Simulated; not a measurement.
A sublattice moved along a line in LiCd

All numbers below come from DFT r2SCAN, scalar-relativistic, plane waves, PAW. The runs took a 500 eV cutoff, a Γ-centred 12×12×12 mesh and Gaussian smearing (0.15 eV). No spin polarisation. Energies are free energies at this smearing, counted from the undisturbed cell; pressure is positive in compression.

The undisturbed cell (relaxed at this level; it needn't be the usual structure):

```
Li Cd
1.0
     0.00000    3.33575    3.33575
     3.33575    0.00000    3.33575
     3.33575    3.33575    0.00000
Li Cd
2 2
Direct
  0.25000 0.25000 0.25000
  0.00000 0.00000 0.00000
  0.75000 0.75000 0.75000
  0.50000 0.50000 0.50000
```

Every Cd atom is moved by x along the Cartesian unit vector (0.707, -0.707, 0.000); the cell and all other atoms stay fixed. The cell is metallic on the mesh throughout.

x (Å), ΔE (meV/cell) and a bar:
```
  -0.3000      110.8 ##############################
  -0.1500       27.1 #######
   0.0000        0.0
   0.2250       61.5 #################
```

Cost: 4 runs of about 4.7 core-minutes in all, on Arm Neoverse V2 (shared hosts).